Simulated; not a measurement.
Relax this structure to zero stress and force, keeping its symmetry:

Space group P4/mmm (No. 123). a = 2.936 Å, b = 2.936 Å, c = 3.509 Å, α = 90.00°, β = 90.00°, γ = 90.00°
```tsv
atom	site	symmetry	x	y	z
Mn	1a	4/mmm	0.0000	0.0000	0.0000
Pt	1d	4/mmm	0.5000	0.5000	0.5000
```

These are results of DFT PBE+D3(BJ), scalar-relativistic, plane waves, PAW, not measurements.

Settings: cutoff 420 eV, Γ-centred mesh 14×14×12 on the computed 2-atom cell, Gaussian smearing of 0.10 eV; collinear spin from starting moments 4.26 0.47 μB.

Task: What does it relax to?

Result: The volume decreases by 0.47 Å³/atom to 14.65 Å³/atom, and the energy falls by 8.1 meV/atom. The cell ends with a moment of 4.37 μB (only this magnetic start was tried). Final structure:
```
Mn Pt
1.0
     2.90110    0.00000    0.00000
     0.00000    2.90110    0.00000
     0.00000    0.00000    3.48216
Mn Pt
1 1
Direct
  0.00000 0.00000 0.00000
  0.50000 0.50000 0.50000
```

Spin-orbit coupling is left out, which matters for the bands of heavy elements. Only parallel moments were tried here. An atom lies near a switch of its D3 coefficient C6 between reference coordination numbers, so the dispersion energy changes steeply there and can make or shift the minimum.

Cost: the PBE+D3(BJ) cell relaxation behind this (2 atoms in its input) took 55 s of wall time on one thread (processor not recorded). The program was a development build.
